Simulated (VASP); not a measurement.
Input of a VASP 6.6.1 run:

INCAR

```
SYSTEM = BaO2
PREC = Accurate
ENCUT = 520
EDIFF = 1E-6
ISMEAR = 0
SIGMA = 0.05
LREAL = .False.
LASPH = .True.
NELM = 100
ALGO = Normal
ISIF = 2
LWAVE = .False.
LCHARG = .False.
GGA = PE
NBANDS = 18
```

File KPOINTS:

```
regular mesh
0
Gamma
  10 10 10
  0 0 0
```

Contents of POSCAR:

```
BaO2
1.0
   -1.9008000000      1.9008000000      3.3893000000
    1.9008000000     -1.9008000000      3.3893000000
    1.9008000000      1.9008000000     -3.3893000000
Ba O
1 2
Direct
    0.0000000000      0.0000000000      0.0000000000
    0.4017642316      0.4017642316      0.0000000000
    0.6203642316      0.6203642316      0.0000000000
```

Potentials or basis: VASP PAW PBE potentials, release 64 (Ba_sv, O).

The run is started by

```bash
$ cat potpaw_PBE.64/Ba_sv/POTCAR potpaw_PBE.64/O/POTCAR > POTCAR
$ mpirun -np 1 vasp_std > vasp.out
```

(1) Estimate the band gap on the k mesh.

(2) Estimate the largest force.

## Answers

(1) 2.16 eV, direct.

(2) 0.398 eV/Å.

Caveat: spin-orbit coupling is left out, which moves the levels of the heavy elements.

Run time: the PBE single point behind this (3 atoms in its input) took 54 s of wall time on one MPI rank of Intel Xeon Platinum 8259CL (Skylake/Cascade Lake). The host was shared with other jobs.
